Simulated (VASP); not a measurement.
LaO under changes of volume

One of the cells (17.335 Å³/atom); the others are scaled copies at fixed shape and fractional positions:

```xyz
2
Lattice="0.0000 2.5881 2.5881 2.5881 0.0000 2.5881 2.5881 2.5881 0.0000" Properties=species:S:1:pos:R:3 pbc="T T T"
La    0.0000    0.0000    0.0000
O     2.5881    2.5881    2.5881
```

The cell comes from a database or a generator and needn't be the stable form of this composition.

```yaml
Program: VASP 6.6.1
Functional: PBE
Potentials_or_basis: VASP PAW PBE potentials, release 64 (La, O)
Cutoff: 520 eV
k_mesh: 9 × 9 × 9
Occupations: fermi-dirac, width 0.05 eV
Spin: no spin polarisation
```

| volume (Å³/atom) | energy over the lowest point (meV/atom) | pressure (GPa) |
| --- | --- | --- |
| 15.976 | 36.67 | 10.5 |
| 16.316 | 17.80 | 7.1 |
| 16.656 | ? | ? |
| 17.335 | 0.00 | -1.2 |
| 17.675 | 4.86 | -3.5 |
| 18.015 | 14.21 | -5.5 |

Task: What does the run at 16.656 Å³/atom give?

Result: Energy over the lowest point 5.85 meV/atom; pressure 4.0 GPa.

Worked out: A Birch-Murnaghan fit of order 3 (a polynomial in V^(-2/3)) to the other rows has its minimum at 17.17 Å³/atom with B0 = V·E''(V) = 125 GPa and B' = 4.5. It gives 5.86 meV/atom at 16.656 Å³/atom, against the run's 5.85, and -dE/dV = 4.1 GPa, against 4.0.

Energies are extrapolated to zero smearing.

Caveats: an odd number of electrons without spin polarisation forces a metal; a magnetic or distorted state may lie lower.

Time and hardware: 6 timed runs behind this (PBE equation of state; inputs of 2 atoms) took 36 to 47 s of wall time each (median 41 s), on one MPI rank of Intel Xeon Platinum 8375C (Ice Lake). Launch command: `mpirun -np 1 vasp_std > vasp.out`. The hosts were shared with other jobs.
